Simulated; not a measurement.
Density of states of YPt$_{2}$ (Fd-3m, a = 7.695 Å, b = 7.695 Å, c = 7.695 Å, α = 90.00°, β = 90.00°, γ = 90.00°), in states per eV and primitive cell, averaged over bins of 0.5 eV. Level of theory: DFT PBE, scalar-relativistic, plane waves, PAW.

Cutoff 420 eV; k points 8×8×8 on the computed 6-atom cell (Γ-centred); Gaussian smearing, width 0.10 eV; no spin polarisation.

The cell is relaxed at this level. The states (both spins) are summed by tetrahedra on a 12×12×12 mesh at the self-consistent density. Energies are bin centres; the table starts no lower than −8 eV and ends at 6 eV, or lower where the solved bands end.

It is a metal at this level.

```csv
E − E_F (eV),total,Pt 5d,Y 4d,Pt 6s,Y 5s
-7.80,0.82,0.20,0.02,0.48,0.09
-7.30,1.43,0.43,0.07,0.81,0.07
-6.80,1.12,0.36,0.09,0.60,0.03
-6.30,0.83,0.42,0.08,0.26,0.05
-5.80,5.33,3.37,0.56,1.09,0.24
-5.30,6.50,4.96,0.45,0.62,0.39
-4.80,9.55,7.94,0.56,0.53,0.40
-4.30,10.85,9.46,0.64,0.42,0.18
-3.80,8.28,6.72,0.71,0.52,0.16
-3.30,9.07,7.39,0.79,0.47,0.20
-2.80,7.88,6.14,0.96,0.44,0.13
-2.30,8.52,7.21,0.74,0.33,0.07
-1.80,8.10,7.41,0.39,0.17,0.02
-1.30,5.04,4.48,0.32,0.10,0.01
-0.80,3.05,2.04,0.63,0.09,0.10
-0.30,4.84,2.54,1.20,0.18,0.55
0.20,3.21,0.91,1.22,0.12,0.60
0.70,2.45,0.90,1.09,0.03,0.18
1.20,7.37,1.55,5.21,0.20,0.02
1.70,8.63,2.55,4.92,0.57,0.02
2.20,2.13,0.46,1.24,0.18,0.03
2.70,1.82,0.23,1.15,0.08,0.08
3.20,2.33,0.25,1.40,0.12,0.10
3.70,3.34,0.29,2.53,0.20,0.05
4.20,4.90,0.31,4.05,0.24,0.07
4.70,4.40,0.24,3.41,0.30,0.08
5.20,2.52,0.10,1.51,0.33,0.08
5.70,2.97,0.08,1.28,0.40,0.26
```

The columns after the total are the main Löwdin projections on the occupied valence shells of the potentials; 4 others are left out. The rest of the total lies in those, in shells that are empty in the free atom, which aren't projected, and between the atoms.

Spin-orbit coupling is left out, which matters for the bands of heavy elements.

Cost: 1 run of about 1.2 core-minutes, on Intel Xeon Platinum 8488C (Sapphire Rapids) (shared hosts).